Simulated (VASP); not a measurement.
# Zn: RPA pressure from two volumes

Zn, Fm-3m (no. 225), 1 atom in the cell. PBE, RPA total energies; PAW potentials Zn_GW (PBE set).

Long-wave limit: left out; k mesh of the exchange step: 8 × 8 × 8; Volumes (share of the given one): 0.97, 1.03.

## Input

INCAR.step1:
```
ISMEAR = 0
SIGMA = 0.1
EDIFF = 1E-8
PREC = Accurate
LASPH = T
LREAL = F
LCHARG = F
ENCUT = 400
GGA = PE
LWAVE = T
ALGO = Normal
KPAR = 4
```

INCAR.step2:
```
ISMEAR = 0
SIGMA = 0.1
EDIFF = 1E-8
PREC = Accurate
LASPH = T
LREAL = F
LCHARG = F
ENCUT = 400
GGA = PE
ALGO = Eigenval
NELM = 1
LWAVE = F
PRECFOCK = Fast
LHFCALC = T
AEXX = 1.0
ALDAC = 0.0
AGGAC = 0.0
KPAR = 4
```

INCAR.step3:
```
ISMEAR = 0
SIGMA = 0.1
EDIFF = 1E-8
PREC = Accurate
LASPH = T
LREAL = F
LCHARG = F
ENCUT = 400
GGA = PE
ALGO = ACFDT
NOMEGA = 16
LWAVE = F
PRECFOCK = Fast
```

KPOINTS.step1:
```
k-points
0
Gamma
  8 8 8
```

KPOINTS.step3:
```
Automatic mesh
0
Gamma
  6 6 6
  0 0 0
```

POSCAR.step1:
```
Zn
1.0
    0.0000000000      1.9449284208      1.9449284208
    1.9449284208      0.0000000000      1.9449284208
    1.9449284208      1.9449284208      0.0000000000
Zn
1
Direct
    0.0000000000      0.0000000000      0.0000000000
```

POSCAR.step4:
```
Zn
1.0
    0.0000000000      1.9842304929      1.9842304929
    1.9842304929      0.0000000000      1.9842304929
    1.9842304929      1.9842304929      0.0000000000
Zn
1
Direct
    0.0000000000      0.0000000000      0.0000000000
```

Commands (each step's output is kept before the next begins):
```
cat potpaw_PBE.64/Zn_GW/POTCAR > POTCAR
cp INCAR.step1 INCAR
cp KPOINTS.step1 KPOINTS
cp POSCAR.step1 POSCAR
mpirun -np 4 vasp_std > vasp.out
cp INCAR.step2 INCAR
mpirun -np 4 vasp_std > vasp.out
rm WAVECAR CHG
cp INCAR.step3 INCAR
cp KPOINTS.step3 KPOINTS
mpirun -np 4 vasp_std > vasp.out
rm WAVECAR CHG
cp INCAR.step1 INCAR
cp KPOINTS.step1 KPOINTS
cp POSCAR.step4 POSCAR
mpirun -np 4 vasp_std > vasp.out
cp INCAR.step2 INCAR
mpirun -np 4 vasp_std > vasp.out
rm WAVECAR CHG
cp INCAR.step3 INCAR
cp KPOINTS.step3 KPOINTS
mpirun -np 4 vasp_std > vasp.out
```

## Result

- RPA pressure (GPa): 0.6
- Volumes (Å³/atom): 14.714, 15.625
- Energy, smaller less larger volume (meV/atom): 3.2
- Pressure with exact exchange and no correlation (GPa): 14.3
- Pressure from correlation alone (GPa): -13.7
- Pressure in PBE (GPa): 0.5

The pressure is the energy difference between the two volumes (0.97 and 1.03 of the given one) over their difference.

VASP 6.6.1 took 989 s on 4 cores (Intel Xeon Platinum 8259CL @ 2.50GHz (Skylake/Cascade Lake)), a shared host.
